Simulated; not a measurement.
**LiPt2: a fit and a missing row**

LiPt2, Fd-3m, a = 7.348 Å. The structure is a COD entry; whether it is the stable form wasn't checked. The program: PBEsol, PAW, 420 eV, Γ-centred 8×8×8 mesh on 6 atoms, Gaussian smearing 0.10 eV; no spin polarisation. Symmetry fixes shape and atoms, so the cell is only scaled; pressure is positive in compression.

```
V (Å³/atom) P (GPa)
     14.545    27.13
     15.041    18.41
     15.536    11.13
     16.032     5.06
     16.528     0.00
     17.024    -4.22
     17.520    -7.74
     18.181        ?
```

Problem. Take V0 = 16.528 Å³/atom, fit the third-order Birch–Murnaghan form to the other rows, and predict the missing pressure.

Solution. With the Eulerian strain f = ½[(V0/V)^(2/3) − 1] and y = P/[3f(1 + 2f)^(5/2)], the form is the line y = B0 + 1.5 B0 (B0′ − 4) f. Rows (f, y): 0.04447, 164.3; 0.03243, 161.7; 0.02106, 158.9; 0.01026, 156.3; -0.00976, 151.4; -0.01906, 149.2. Means f = 0.01323, y = 156.97; Σ(Δf)² = 0.002986, ΣΔfΔy = 0.7159; the slope is their ratio. y = 153.8 + 239.7 f GPa, so B0 = 153.8 GPa and B0′ = 4 + 2 × (239.7)/(3 × 153.8) = 5.04. At V = 18.181, f = -0.03079, y = 146.42 and P = -11.54 GPa. The run gave -11.51 GPa, so the fit is 0.03 GPa too low, a small miss on the scale of the series. The form still works here, 22 % of the fitted range beyond its end.

Spin–orbit coupling is left out, which can shift energies with elements as heavy as these.

Cost: 8 runs of about 0.67 core-minutes in all, on Intel Xeon 6975P-C (Granite Rapids) (shared hosts).